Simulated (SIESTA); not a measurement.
The system is NdSb.

```
Nd Sb
1.0
     0.00000    3.16900    3.16900
     3.16900    0.00000    3.16900
     3.16900    3.16900    0.00000
Nd Sb
1 1
Direct
  0.00000 0.00000 0.00000
  0.50000 0.50000 0.50000
```

* Program: SIESTA 5.4.2
* Task: single point
* Functional: PBE
* Potentials or basis: PseudoDojo 0.4 standard with PseudoDojo 3+ lanthanides (4f in the core) (PBE files)
* Basis: DZP (energy shift 0.003 Ry; two zetas on semicore shells)
* Grid cutoff: 800 Ry
* Energy shift: 0.003 Ry
* k mesh: 7 × 7 × 7
* Occupations: fermi-dirac, width 0.05 eV
* Spin: collinear spin, ferromagnetic start
* Starting moments: [3.0, 0.0] μB

On this cell: pressure 1.5 GPa; largest force zero by symmetry; net moment 0.00 μB per cell; band gap on the k mesh none (metal or under the smearing width).

The same run follows on a disturbed copy (atoms moved at random, drawn with an rms of 0.05 Å):

```
CELL_PARAMETERS angstrom
0.00000 3.16900 3.16900
3.16900 0.00000 3.16900
3.16900 3.16900 0.00000
ATOMIC_POSITIONS crystal
Nd 0.98957 0.99864 0.01109
Sb 0.50657 0.50802 0.49630
```

What changes?

The energy (extrapolated to zero smearing) moves by +9.5 meV/atom; pressure 1.6 GPa; largest force 0.437 eV/Å; net moment 0.00 μB per cell; band gap on the k mesh none (metal or under the smearing width).

Forces on the atoms (eV/Å):
```
Nd  -0.088  0.036  0.426
Sb   0.087 -0.036 -0.426
```

Stress tensor (GPa, compression positive):
```
 1.47  0.00  0.05
 0.00  1.45 -0.01
 0.05 -0.01  1.98
```

Caveats: the magnetic or orbital state may not be the lowest; spin-orbit coupling is left out, which moves the levels of the heavy elements; the 4f electrons are frozen in the core as for a trivalent ion, so they carry no moment and show no levels; the basis of atomic orbitals isn't converged, which shifts pressures, moduli and gaps.

Run times: of two timed runs behind this (PBE single point; inputs of 2 atoms), the shorter took 1.7 min of wall time and the longer 1.9 min, on one thread of Intel Xeon 6975P-C (Granite Rapids). Launch command: `siesta NdSb.fdf > NdSb.out 2>&1`. The hosts were shared with other jobs.
